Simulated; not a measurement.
Where the states of TiCo2 lie

```cif
data_structure
_symmetry_space_group_name_H-M 'Fd-3m:1'
_symmetry_Int_Tables_number 227
_cell_length_a 6.7040
_cell_length_b 6.7040
_cell_length_c 6.7040
_cell_angle_alpha 90.000
_cell_angle_beta 90.000
_cell_angle_gamma 90.000
_cell_volume 301.30
loop_
_atom_site_label
_atom_site_type_symbol
_atom_site_symmetry_multiplicity
_atom_site_Wyckoff_symbol
_atom_site_fract_x
_atom_site_fract_y
_atom_site_fract_z
_atom_site_occupancy
Ti1 Ti 8 a 0.50000 0.00000 0.50000 1
Co1 Co 16 d 0.12500 0.62500 0.12500 1
```

The runs use the primitive cell with vectors (0.000, 3.352, 3.352), (3.352, 0.000, 3.352), (3.352, 3.352, 0.000) Å, to which the k mesh refers.

The cell comes from COD entry 1525441, which wasn't checked; take it as a given geometry. It is an old determination, and later ones may differ.

Other magnetic orders may lie lower; this is the state that the run reached.

All numbers below come from DFT, PBE, all-electron LAPW, scalar-relativistic.

The runs use a Γ-centred 7×7×7 k mesh, Fermi–Dirac smearing of 0.08 eV, basis error target 1 meV/atom, spin-polarised from start moments Co3 2, Co4 2, Co5 2, Co6 2 μB, ending with a cell moment of 2.19 μB.

States per eV and cell, averaged over 0.6 eV, from -8.2 to 6.6 eV, with energies (bin centres) from the Fermi level; empty bins are left out. The partial columns, the largest 5 alone, are projections on Löwdin-orthogonalised atomic shells (those that the program's projection atoms carry: the occupied ones and, for some elements, an empty d or f shell; other empty shells have no column), summed over atoms of an element and both spins. Weights on diffuse s and p shells depend on that basis and aren't pure angular character.

| E (eV) | spin-up | spin-down | Co 3d | Ti 3d | Co 4s | Ti 4s | Ti 3p |
| --- | --- | --- | --- | --- | --- | --- | --- |
| -8.0 | 0.05 | 0.05 | 0.00 | 0.00 | 0.06 | 0.03 | 0.00 |
| -7.4 | 0.19 | 0.19 | 0.01 | 0.00 | 0.23 | 0.11 | 0.00 |
| -6.8 | 0.31 | 0.30 | 0.03 | 0.01 | 0.39 | 0.15 | 0.01 |
| -6.2 | 0.55 | 0.50 | 0.09 | 0.04 | 0.71 | 0.17 | 0.01 |
| -5.6 | 0.54 | 0.55 | 0.13 | 0.08 | 0.74 | 0.10 | 0.01 |
| -5.0 | 0.67 | 0.41 | 0.26 | 0.12 | 0.44 | 0.23 | 0.00 |
| -4.4 | 2.34 | 1.39 | 1.74 | 0.47 | 0.90 | 0.55 | 0.01 |
| -3.8 | 4.36 | 3.10 | 4.86 | 1.01 | 0.75 | 0.75 | 0.01 |
| -3.2 | 5.05 | 3.21 | 6.62 | 0.81 | 0.53 | 0.14 | 0.01 |
| -2.6 | 6.57 | 5.48 | 10.12 | 1.01 | 0.46 | 0.12 | 0.02 |
| -2.0 | 5.45 | 7.13 | 9.39 | 2.13 | 0.43 | 0.16 | 0.01 |
| -1.4 | 5.70 | 4.47 | 7.69 | 1.67 | 0.30 | 0.09 | 0.01 |
| -0.8 | 3.77 | 3.52 | 6.02 | 0.93 | 0.13 | 0.04 | 0.00 |
| -0.2 | 3.51 | 5.45 | 6.48 | 1.81 | 0.13 | 0.27 | 0.00 |
| 0.4 | 4.24 | 5.53 | 4.78 | 4.27 | 0.13 | 0.28 | 0.01 |
| 1.0 | 4.11 | 4.63 | 3.99 | 4.26 | 0.22 | 0.05 | 0.00 |
| 1.6 | 1.22 | 2.82 | 1.49 | 2.11 | 0.20 | 0.07 | 0.00 |
| 2.2 | 3.82 | 4.30 | 1.00 | 6.48 | 0.22 | 0.16 | 0.00 |
| 2.8 | 2.26 | 1.76 | 0.49 | 2.46 | 0.46 | 0.16 | 0.00 |
| 3.4 | 1.36 | 1.34 | 0.25 | 1.37 | 0.50 | 0.11 | 0.00 |
| 4.0 | 0.81 | 0.75 | 0.11 | 0.54 | 0.20 | 0.11 | 0.00 |
| 4.6 | 1.08 | 1.07 | 0.15 | 0.54 | 0.21 | 0.28 | 0.00 |
| 5.2 | 0.39 | 0.42 | 0.04 | 0.17 | 0.08 | 0.11 | 0.00 |
| 5.8 | 0.32 | 0.30 | 0.03 | 0.11 | 0.10 | 0.10 | 0.00 |
| 6.4 | 0.49 | 0.47 | 0.04 | 0.12 | 0.12 | 0.10 | 0.00 |

(1) Which of the resolved shells contributes most within 0.3 eV of the Fermi level?

(2) Where is the centre of the filled Co 3d states between -14 eV and the top of the filled states?

Answers

(1) Co 3d, with 66 % of all states there; Ti 3d follows with 25 %.

(2) -2.16 eV from the Fermi level.

Time and hardware: the run behind this (6 atoms in its input) needed 93 s on 2 threads (processor not recorded). The program was a development build.
